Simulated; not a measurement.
**Energy ranking of HgTe structures**

Theory: DFT r2SCAN, scalar-relativistic, plane waves, PAW. All cells share a 500 eV cutoff and Γ-centred k meshes spaced at most 0.3 Å⁻¹ (0.19 for metals, 2π included).

These are static lattice energies at zero pressure. The comparison covers the computed candidates alone. The k mesh leaves about 4 meV/atom of noise in metals. Spin–orbit coupling is left out. No run is spin-polarised.

```csv
#,started from,space group,atoms,V (Å³/atom),ΔE (meV/atom),gap on mesh (eV)
1,database cell,F-43m (No. 216),2,35.5,0,0.00
2,database cell,P3_121 (No. 152),6,32.8,34,0.96
3,database cell,Fm-3m (No. 225),2,28.3,150,0.00
4,database cell,Cmcm (No. 63),4,29.3,159,0.00
5,"AuCd (B19) type, changed",P4/mmm (No. 123),2,27.4,474,0.00
```

The lowest structure: Space group F-43m (No. 216), cubic, a = 6.573 Å. Hg is coordinated by 4 Te at 2.85 Å; Te is coordinated by 4 Hg at 2.85 Å. Its energy against the elements is -0.20 eV/atom. Energies over the elements count from the lowest elemental structures computed at the same level, with no empirical corrections.

Space group F-43m (No. 216). a = 6.573 Å, b = 6.573 Å, c = 6.573 Å, α = 90.00°, β = 90.00°, γ = 90.00°
| atom | site | symmetry | x | y | z |
| --- | --- | --- | --- | --- | --- |
| Hg | 4a | -43m | 0.0000 | 0.0000 | 0.0000 |
| Te | 4c | -43m | 0.2500 | 0.2500 | 0.2500 |

The second: Space group P3_121 (No. 152), trigonal, a = 4.676 Å, c = 10.384 Å. Hg has 2 Te at 2.71 Å; Te is coordinated by 2 Hg at 2.71 Å.

Question: Which structure would take over first under pressure, if all were incompressible?

Answer: Number 2, P3_121 (No. 152), has the least ΔE/ΔV: 34 meV/atom over 35.49 − 32.77 Å³/atom, about 2 GPa. This crude estimate ignores compression.

Timing: 15 of the runs behind this needed 20 s to 5.2 min of wall time each (median 87 s), on 1 to 4 threads of various AMD EPYC, Arm Neoverse and Intel Xeon processors (where recorded). Launch command of the longest: `dft run input.yaml --threads 1 --pin off --max-ram 3072MiB --backend cpu --events-out ev --progress --plain --runs-dir out`. Some hosts were shared with other jobs. The program was a development build.
